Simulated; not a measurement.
# How much do the gradients of SrTi4P6O24 depend on the method?

Cell: a Materials Project structure (computed, not necessarily an observed phase).

```
CELL_PARAMETERS angstrom
4.23997 2.44795 7.59198
-4.23997 2.44795 7.59198
0.00000 -4.89590 7.59198
ATOMIC_POSITIONS crystal
Sr 0.00000 0.00000 0.00000
Ti 0.64392 0.64392 0.64392
Ti 0.35608 0.35608 0.35608
Ti 0.14972 0.14972 0.14972
Ti 0.85028 0.85028 0.85028
P 0.96947 0.24855 0.53729
P 0.24855 0.53729 0.96947
P 0.53729 0.96947 0.24855
P 0.03053 0.75145 0.46271
P 0.75145 0.46271 0.03053
P 0.46271 0.03053 0.75145
O 0.44617 0.53658 0.81107
O 0.53658 0.81107 0.44617
O 0.81107 0.44617 0.53658
O 0.55383 0.46342 0.18893
O 0.46342 0.18893 0.55383
O 0.18893 0.55383 0.46342
O 0.09392 0.90829 0.27001
O 0.90829 0.27001 0.09392
O 0.27001 0.09392 0.90829
O 0.90608 0.09171 0.72999
O 0.09171 0.72999 0.90608
O 0.62679 0.00037 0.78917
O 0.78917 0.62679 0.00037
O 0.00037 0.78917 0.62679
O 0.37321 0.99963 0.21083
O 0.21083 0.37321 0.99963
O 0.99963 0.21083 0.37321
O 0.23661 0.51830 0.15591
O 0.15591 0.23661 0.51830
O 0.51830 0.15591 0.23661
O 0.76339 0.48170 0.84409
O 0.84409 0.76339 0.48170
O 0.48170 0.84409 0.76339
O 0.72999 0.90608 0.09171
```

Sites (sets of like atoms) are named by element and the number of their first atom in this list.

First run. Level of theory: DFT, PBE, plane waves and PAW, scalar-relativistic, 420 eV cutoff, Γ-centred 3×3×3 k-points, Fermi–Dirac smearing 0.02 eV.

```tsv
site	atom	V_zz (10²¹ V/m²)	η
Sr	1	-12.38	0.00
Ti2	2	0.80	0.00
Ti4	4	-0.60	0.00
P	6	0.94	0.34
O12	12	9.64	0.08
O18	18	9.64	0.31
O23	23	9.61	0.09
O29	29	9.56	0.20
```

Second run. The same atoms and settings, except that the functional is r2SCAN and the cutoff is 500 eV.

(1) What does the second run give?

Results:

(1) 

| site | atom | V_zz | η | change of V_zz |
| --- | --- | --- | --- | --- |
| Sr | 1 | -12.96 | 0.00 | -0.58 |
| Ti2 | 2 | 0.79 | 0.00 | -0.01 |
| Ti4 | 4 | -0.57 | 0.00 | +0.03 |
| P | 6 | 0.94 | 0.34 | 0.00 |
| O12 | 12 | 9.90 | 0.08 | +0.26 |
| O18 | 18 | 9.85 | 0.31 | +0.21 |
| O23 | 23 | 9.85 | 0.09 | +0.24 |
| O29 | 29 | 9.73 | 0.21 | +0.17 |

The largest change of V_zz is on Sr, from -12.38 to -12.96. In per cent, |V_zz| changes by +5 on Sr, -4 to -1 on Ti, 0 on P, +2 to +3 on O (all sites that start above 0.5).

Without spin–orbit coupling (the program notes it for Sr) the gradients can shift by some per cent, and by up to a factor of two, as the program warns.
For the second run: At this cell the principal stresses reach 5 GPa in size with r2SCAN, which can matter for small gradients. The largest force is 0.3 eV/Å, so the atoms aren't at the calculated equilibrium and relaxing them would move these values.

Run times: of two timed runs behind this (inputs of 35 atoms), the shorter took 39 s of wall time and the longer 78 s, on one thread of Intel Xeon 6975P-C (Granite Rapids). Launch command: `dft run input.yaml --threads 1 --pin off --max-ram 2560MiB --backend cpu --events-out ev --progress --plain --runs-dir out`. The hosts were shared, and the program was a development build.
